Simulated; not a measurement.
Runs of the program on NbP. Symmetry: I4_1md, No. 109, tetragonal system. The conventional cell has a = 3.350 Å, b = 3.350 Å, c = 11.480 Å, α = 90.00°, β = 90.00°, γ = 90.00°. Nb (site symmetry 2mm) is surrounded by 6 P at 2.55 Å. P (site symmetry 2mm) has 6 Nb at 2.55 Å as nearest neighbours. The cell is a database's computed one.

```tsv
task	level	cell	k mesh	points for each segment of the path	mesh quality	pressure (GPa)	relaxed volume (Å³/atom)
relaxation of cell and atoms	revPBE+D3(BJ)	relaxed	11 × 11 × 11	-	not flagged	0.0	15.14
relaxation of cell and atoms	PBEsol+D4	relaxed	11 × 11 × 11	-	not flagged	0.0	15.38
relaxation of cell and atoms	revPBE+D4	relaxed	11 × 11 × 11	-	not flagged	0.0	15.55
relaxation of cell and atoms	RPBE+D3(BJ)	relaxed	11 × 11 × 11	-	not flagged	0.0	(a)
band structure	PBEsol0	as given	6 × 6 × 6	4	coarse	-9.1	-
relaxation of cell and atoms	RPBE+D4	relaxed	11 × 11 × 11	-	not flagged	0.0	(b)
relaxation of cell and atoms	PBEsol+D3(BJ)	relaxed	11 × 11 × 11	-	not flagged	0.0	15.08
```

Alike in all rows: potentials or basis built-in PAW; no spin polarisation; cutoff (eV) 420; smearing fermi-dirac 0.05 eV.

Task: Fill in the values left out.

Result: (a) 13.42; (b) 15.52.

Caveats: some runs use coarse meshes; the PAW data sets come from PBE, with cores solved anew for the run's functional, which leaves a small shift of forces and pressure; the plane-wave basis is chosen anew once the cell has moved, so the energies of steps on either side of that aren't comparable (some runs); the volume moved by over 15 % (some runs); the thresholds are loose for stress (some runs).

Wall times with 4 atoms in the input: PBEsol+D3(BJ) cell relaxation, 22 s; PBEsol+D4 cell relaxation, 24 s; revPBE+D3(BJ) cell relaxation, 25 s; revPBE+D4 cell relaxation, 26 s; RPBE+D4 cell relaxation, 26 s; RPBE+D3(BJ) cell relaxation, 31 s; PBEsol0 band structure, 15 min. They ran on 2 threads of Intel Xeon Platinum 8259CL (Skylake/Cascade Lake) or Intel Xeon Platinum 8488C (Sapphire Rapids). This isn't a like-for-like benchmark. The hosts were shared, and the program was a development build.
